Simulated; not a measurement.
YAu, DFT, LDA, PAW with the program's default frozen-core files, scalar-relativistic, run on 1 thread of Arm Neoverse V2 on a shared host.

The geometry is COD entry 1510318, unchecked; take it as a test cell. The listed cell was then made from it by scaling, straining or moving an atom.

Command: `dft run input.yaml --threads 1 --pin off --max-ram 3072MiB --backend cpu --events-out ev --progress --plain --runs-dir out`

```yaml
crystal:
  lattice:
    - [3.628802035, 0.0, 0.0]
    - [0.0, 3.628802035, 0.0]
    - [0.0, 0.0, 3.628802035]
  atoms:
    - { symbol: "Y", position: [0.5, 0.5, 0.5] }
    - { symbol: Au, position: [0.0, 0.0, 0.0] }
kpoints:
  mp_grid: { grid: [10, 10, 10] }
scf:
  occupations: { method: fermi_dirac, width: 0.05 }
hamiltonian:
  xc: lda
  pseudopotentials: { kind: paw }
output:
  forces: true
  stress: true
  eigenvalues: true
  efg: { contact_densities: true }
```

Q: How large is the problem that the program sets up?

A: 56 irreducible k-points, 925 plane waves at Γ, 19 bands.

Q: Estimate the wall time and the peak memory.

A: 4.1 s of wall time for 6 SCF iterations, with a peak of 0.39 GiB. Times on shared machines scatter by tens of per cent.

Q: And the same cell and mesh by all-electron PAW (datasets made for this crystal), asked for forces, stress, eigenvalues, efg, on the same hardware?

A: 8.7 s, peak memory 0.5 GiB.
